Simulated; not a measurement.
Pressure against volume in NiO2

It was relaxed at this level from a cell as deposited in COD.

Level of theory: DFT PBE, scalar-relativistic, plane waves, PAW. Plane waves to 420 eV, a 12×12×12 mesh through Γ for the 3-atom cell and 0.02 eV Gaussian smearing; no spin polarisation.

```
CELL_PARAMETERS angstrom
1.41067 0.81445 5.31985
-1.41067 0.81445 5.31985
0.00000 -1.62890 5.31985
ATOMIC_POSITIONS crystal
Ni 0.00000 0.00000 0.00000
O 0.72568 0.72568 0.72568
O 0.27432 0.27432 0.27432
```

The cell was set to several volumes, with shape and atoms relaxed at each where symmetry leaves them free. Pressure is positive in compression, and energies count from the lowest row.

| row | V (Å³/atom) | P (GPa) | ΔE (meV/atom) | gap on mesh (eV) |
| --- | --- | --- | --- | --- |
| 1 | 10.757 | 1.29 | 4.2 | 1.01 |
| 2 | 11.124 | ? | ? | ? |
| 3 | 11.491 | 0.39 | 0.8 | 1.09 |
| 4 | 11.857 | 0.18 | 0.2 | 1.12 |
| 5 | 12.224 | 0.01 | 0.0 | 1.15 |
| 6 | 12.591 | -0.07 | 0.0 | 1.17 |
| 7 | 12.958 | -0.11 | 0.2 | 1.20 |
| 8 | 13.447 | -0.17 | 0.4 | 1.22 |

Question: Find B = −V·ΔP/ΔV from rows 4 and 6 and from rows 1 and 3, and from the two its slope B′ and its value B0 at zero pressure.

Answer: Rows 4 and 6 give −(11.857 + 12.591)/2 × (-0.07 − (0.18))/(12.591 − 11.857) = 4.2 GPa at a mean pressure of 0.05 GPa. Rows 1 and 3 give −(10.757 + 11.491)/2 × (0.39 − (1.29))/(11.491 − 10.757) = 13.6 GPa at a mean pressure of 0.84 GPa. So B′ = (13.6 − 4.2)/(0.84 − (0.05)) = 11.90 and B0 = 4.2 − 11.90 × (0.05) = 3.6 GPa. A third-order Birch–Murnaghan fit to all the energies gives B0 = 3.0 GPa and B′ = 21.1.

Question: Estimate the pressure and energy of row 2.

Answer: From row 5, V0 = 12.224 × (1 + (0.01)/3.6) = 12.258 Å³/atom. Murnaghan's form P = (B0/B′)·[(V0/V)^B′ − 1] gives (3.6/11.90) × [(12.258/11.124)^11.90 − 1] = 0.66 GPa; the computed pressure is 0.71 GPa, so the estimate is off by -0.05 GPa. The work of compression from row 3, with the mean of the two pressures, gives ΔE = 0.8 + (0.66 + 0.39)/2 × (11.491 − 11.124)/160.2 × 1000 = 2.0 meV/atom (1 eV/Å³ = 160.2 GPa); the computed value is 2.0 meV/atom.

Question: Fit the gap against pressure through the other rows and estimate it at the computed pressure of row 2.

Answer: Over the 7 rows the mean pressure is 0.2171 GPa and the mean gap is 1.137 eV. The sums of products of deviations are S_xx = 1.565 and S_xy = -0.2087, so the slope is -0.2087/1.565 = -0.1334 (r = -0.95, rms misfit 0.02 eV). At 0.71 GPa the line gives 1.137 + (-0.1334) × (0.71 − 0.2171) = 1.07 eV. The computed value is 1.05 eV, so the line is off by +0.02 eV, less than the largest miss among the fitted rows (0.03 eV). The rows follow a line poorly: the gap bends, or the lowest transition changes along the series.

Weakly bound directions are ill-defined at this level, which has no dispersion term. Kohn–Sham gaps at this level usually fall short of measured ones. No Hubbard U is applied to the 3d shell of Ni. Trial moments died out on the coarse mesh, so the last step has no spin; another magnetic start might hold. All volumes keep the k mesh of the relaxed cell. A structure relaxed within its symmetry needn't be a true minimum.

The very small bulk modulus and its steep rise under compression belong to the gaps between the NiO2 sheets, not to the strong Ni–O bonds within them. Facing oxide layers meet little resistance while far apart, but their closed-shell repulsion grows rapidly on approach. The relaxed layer repeat of 5.31985 Å is well above that known for delithiated NiO2, most likely because the attraction between sheets is too weak here, so the softness near zero pressure shouldn't be taken as a property of the real oxide.

The gap narrows at every step of compression. In the formal low-spin d⁶ picture it separates filled t2g–O 2p states from empty, antibonding eg–O 2p states. Shorter Ni–O bonds alone would tend to widen it, so the narrowing probably reflects band broadening through O–O overlap across the layers. Against volume the gap changes almost evenly, so its bend against pressure needs no change of lowest transition. Whether the sheets would glide into another stacking under pressure remains untested.

Wall-clock times with 3 atoms in the input, where recorded: PBE single point, 9.2 s; PBE fixed-volume relaxation (7 runs), 44 to 58 s each; PBE cell relaxation, 2 min. They ran on one thread of Arm Neoverse V2. Launch command: `dft run input.yaml --threads 1 --pin off --max-ram 2560MiB --backend cpu --events-out ev --progress --plain --runs-dir out`. The times give a sense of scale, and aren't a controlled comparison. The hosts were shared, and the program was a development build.
